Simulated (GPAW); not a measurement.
Crystal: CaCl2.

```
CELL_PARAMETERS angstrom
6.40524 0.00000 0.00000
0.00000 6.40524 0.00000
0.00000 0.00000 4.18433
ATOMIC_POSITIONS crystal
Ca 0.00000 0.00000 0.00000
Ca 0.50000 0.50000 0.50000
Cl 0.19680 0.80320 0.50000
Cl 0.30320 0.30320 0.00000
Cl 0.80320 0.19680 0.50000
Cl 0.69680 0.69680 0.00000
```

The cell comes from a database or a generator and needn't be the stable form of this composition.

```yaml
Program: GPAW 26.7.0
Task: relaxation of cell and atoms
Functional: revPBE
Potentials_or_basis: the program's PAW data sets (release 1.2.1) made for this functional
Cutoff: 600 eV
Basis: pw
k_mesh: 3 × 3 × 5
Occupations: fermi-dirac, width 0.05 eV
Spin: no spin polarisation
```

At the start: pressure 2.1 GPa; volume 28.61 Å³/atom.

Question: How do energy, volume and symmetry change on relaxing?

Answer: Over 9 steps the energy falls by 12.8 meV/atom and the volume is 30.52 Å³/atom (+6.7 %); space group P4_2/mnm (No. 136, to 0.05 Å).

The path:
```
step  energy change (eV)  largest force (eV/Å)  pressure (GPa)  volume (Å³)
   1              0.0000                0.0126            2.11       171.67
   2             -0.0062                0.0084            2.00       172.13
   3             -0.0732                0.0610            0.14       181.80
   4             -0.0742                0.0614            0.02       182.55
   5             -0.0749                0.0560           -0.04       182.98
   6             -0.0760                0.0365           -0.11       183.54
   7             -0.0768                0.0110           -0.10       183.64
   8             -0.0769                0.0038           -0.04       183.35
   9             -0.0768                0.0057            0.00       183.15
```

Final structure:
```
Ca Cl
1.0
     6.55013    0.00000    0.00000
     0.00000    6.55013    0.00000
     0.00000    0.00000    4.26878
Ca Cl
2 4
Direct
  0.00000 0.00000 0.00000
  0.50000 0.50000 0.50000
  0.19528 0.80472 0.50000
  0.30472 0.30472 0.00000
  0.80472 0.19528 0.50000
  0.69528 0.69528 0.00000
```

Caveat: the real-space grid changes only in steps as the cell moves.

The revPBE cell relaxation behind this (6 atoms in its input) needed 6.3 min (wall time) on one thread of Arm Neoverse V2. The host was shared with other jobs, which can slow a run.
